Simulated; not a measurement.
**AgPt3 under changes of volume**

One of the cells (14.830 Å³/atom); the others are scaled copies at fixed shape and fractional positions:

```xyz
4
Lattice="3.9000 0.0000 0.0000 0.0000 3.9000 0.0000 0.0000 0.0000 3.9000" Properties=species:S:1:pos:R:3 pbc="T T T"
Pt    1.9500    1.9500    0.0000
Pt    1.9500    0.0000    1.9500
Pt    0.0000    1.9500    1.9500
Ag    0.0000    0.0000    0.0000
```

| Quantity | Value |
| --- | --- |
| Program | unnamed code |
| Functional | LDA |
| Potentials or basis | built-in PAW |
| Cutoff | 420 eV (not typed: the program's choice for these potentials) |
| k mesh | 7 × 7 × 7 |
| Occupations | fermi-dirac, width 0.05 eV |
| Spin | no spin polarisation |

```tsv
volume (Å³/atom)	energy over the lowest point (meV/atom)	pressure (GPa)
13.940	63.71	22.1
14.237	29.95	14.6
14.533	9.23	8.0
14.830	0.00	2.2
15.126	0.90	-2.9
15.423	10.72	-7.4
15.720	?	?
```

Task: What does the run at 15.720 Å³/atom give?

Result: Energy over the lowest point 28.38 meV/atom; pressure -11.4 GPa.

Worked out: A Birch-Murnaghan fit of order 3 (a polynomial in V^(-2/3)) to the other rows has its minimum at 14.95 Å³/atom with B0 = V·E''(V) = 262 GPa and B' = 5.3. It gives 28.46 meV/atom at 15.720 Å³/atom, against the run's 28.38, and -dE/dV = -11.5 GPa, against -11.4.

Energies are extrapolated to zero smearing.

Caveats: the PAW data sets come from PBE, with cores solved anew for the run's functional, which leaves a small shift of forces and pressure.

Timing: 7 timed runs behind this (LDA single point; inputs of 4 atoms) took 1.5 to 2.4 s of wall time each (median 1.6 s), on 2 threads of Arm Neoverse V1. Launch command: `dft run input.yaml --threads 2 --pin off --max-ram 5632MiB --backend cpu --events-out ev --progress --plain --runs-dir out`. The hosts were shared, and the program was a development build.
